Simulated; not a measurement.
# A run on LiBi that went wrong

The input below was meant for crystalline LiBi, with PBE, plane waves and PAW.

```yaml
crystal:
  lattice:
    - [3.32059003, 0.0, 0.0]
    - [0.0, 3.32059003, 0.0]
    - [0.0, 0.0, 4.31978816]
  atoms:
    - { symbol: Li, position: [0.5, 0.5, 0.5] }
    - { symbol: Bi, position: [0.0, 0.0, 0.0] }
basis:
  ecutwfc: 420
kpoints:
  mp_grid: { grid: [12, 12, 10] }
hamiltonian:
  xc: pbe
scf:
  occupations: { method: gaussian, width: 0.1 }
  n_extra_bands: 0
output:
  forces: true
  stress: true
  eigenvalues: true
```

From the log:

```text
Error: inconsistent input (scf.n_extra_bands, scf.occupations.method): n_bands = 9 leaves no empty band above the 9 bands per channel that the deck's 18 electrons occupy, and the occupations search for the Fermi level (a smearing at a finite width, or tetrahedra): a level found among occupied bands alone can fill a metal as an insulator …
```

Task: Why did this happen?

Result: The fault is no empty bands beside a smearing. A smearing spreads electrons over states above the Fermi level, and these must be among the bands solved. The cure is more bands.

The change to the input:

```diff
 scf:
-  n_extra_bands: 0
```

With the mended input the run converges and gives a pressure of 0.63 GPa, no gap.